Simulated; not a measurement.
Runs of the program on MoPt2. The structure is orthorhombic, space group Immm (No. 71). The conventional cell has a = 2.748 Å, b = 3.915 Å, c = 8.238 Å, α = 90.00°, β = 90.00°, γ = 90.00°. Pt (site symmetry mm2) has 3 Pt at 2.42 to 2.75 Å and 4 Mo at 2.68 Å as nearest neighbours. Mo (site symmetry mmm) is surrounded by 10 Pt at 2.68 to 2.91 Å and 2 Mo at 2.75 Å.

```tsv
task	level	cell	cutoff (eV)	gap on the mesh (eV)	pressure (GPa)	V0 of scaled cells (Å³/atom)	relaxed volume (Å³/atom)	B0 (GPa)
equation of state	r2SCAN	as given	500	-	-	(a)	-	278
relaxation of cell and atoms	PBEsol	relaxed	420	none	0.0	-	14.87	-
equation of state	PBEsol	as given	420	-	-	15.31	-	289
relaxation of cell and atoms	PBEsol+D4	relaxed	420	none	0.0	-	14.67	-
relaxation of cell and atoms	PBEsol+D3(BJ)	relaxed	420	none	0.0	-	(b)	-
```

Alike in all rows: potentials or basis built-in PAW; no spin polarisation; k mesh 12 × 12 × 12; smearing fermi-dirac 0.05 eV.

Estimate the missing entries.

(a) 15.57; (b) 14.48.

Caveats: the PAW data sets come from PBE, with cores solved anew for the run's functional, which leaves a small shift of forces and pressure; the plane-wave basis is chosen anew once the cell has moved, so the energies of steps on either side of that aren't comparable (some runs); the cell was scaled at fixed shape and fractional positions, which overstates the stiffness of a crystal with free parameters, most of all of layers and chains (some runs); pairwise dispersion overbinds metals, which lowers pressure and volume (some runs).

A k mesh can miss the band edges, and the runs leave out spin-orbit coupling on Mo, Pt.

A gap of «none» marks a metal or a gap under the smearing width.

Not every run made on this cell is shown here.

Wall times with 3 atoms in the input: PBEsol+D3(BJ) cell relaxation, 51 s on 2 threads; PBEsol+D4 cell relaxation, 58 s on 2 threads; PBEsol cell relaxation, 74 s on 2 threads; PBEsol equation of state, 74 s on one thread; r2SCAN equation of state, 3 min on 2 threads. They ran on various AMD EPYC, Arm Neoverse and Intel Xeon processors. This isn't a like-for-like benchmark. The hosts were shared, so the times are rough. The program was a development build.
